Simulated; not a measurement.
Space group Pm-3m (No. 221). a = 3.727 Å, b = 3.727 Å, c = 3.727 Å, α = 90.00°, β = 90.00°, γ = 90.00°
| atom | site | symmetry | x | y | z |
| --- | --- | --- | --- | --- | --- |
| Y | 1b | m-3m | 0.5000 | 0.5000 | 0.5000 |
| Hg | 1a | m-3m | 0.0000 | 0.0000 | 0.0000 |

Equation of state of this YHg structure (not necessarily the ground state), with shape and atoms relaxed at each volume where symmetry leaves them free. It has no gap at any of these volumes. The calculation used DFT PBE, scalar-relativistic, plane waves, PAW.

Cutoff 420 eV; k points 12×12×12 on the computed 2-atom cell (Γ-centred); Gaussian smearing, width 0.10 eV; no spin polarisation.

```
V (Å³/atom) E − E(largest V) (meV/atom) P (GPa)
     22.787                        51.79    11.11
     23.563                         6.56     7.62
     24.340                       -23.09     4.65
     25.117                       -39.42     2.13
     25.894                       -44.44    -0.01
     26.671                       -39.88    -1.81
     27.447                       -27.24    -3.34
     28.483                         0.00    -5.01
```

Task: Fit a third-order Birch–Murnaghan equation to E(V).

Result: V0 = 25.89 Å³/atom, B0 = 65 GPa, B0' = 4.5.

Spin-orbit coupling is left out, which matters for the bands of heavy elements.

Cost: 8 runs of about 0.35 core-minutes in all, on AMD EPYC 9R45 (Zen 5) (shared hosts).